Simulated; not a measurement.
LaS, 2 atoms in the cell. Symmetry: Fm-3m, No. 225, cubic system. The conventional cell has a = 5.854 Å, b = 5.854 Å, c = 5.854 Å, α = 90.00°, β = 90.00°, γ = 90.00°. Around La (site symmetry m-3m) lie 6 S at 2.93 Å. S (site symmetry m-3m) has 6 La at 2.93 Å as nearest neighbours. 

* Program: an electronic-structure code
* Task: relaxation of cell and atoms
* Functional: revPBE
* Potentials or basis: all-electron LAPW, scalar-relativistic
* Basis error allowed: 0.001 eV/atom
* k mesh: 8 × 8 × 8
* Occupations: fermi-dirac, width 0.05 eV
* Spin: no spin polarisation

Potentials or basis: all-electron LAPW, scalar-relativistic.

The run is started by

```sh
$ dft run input.yaml --threads 2 --pin off --max-ram 6144MiB --backend cpu --events-out ev --progress --plain --runs-dir out
```

Hardware: 2 threads of Arm Neoverse V1, with other jobs on the host.

How long does it take, and how much memory?

It took 11 s on 2 threads of Arm Neoverse V1, on a shared host, peak memory 0.28 GiB. Counts: scf iterations 23, plane waves 283, k points 29, bands 26, ion steps 5.
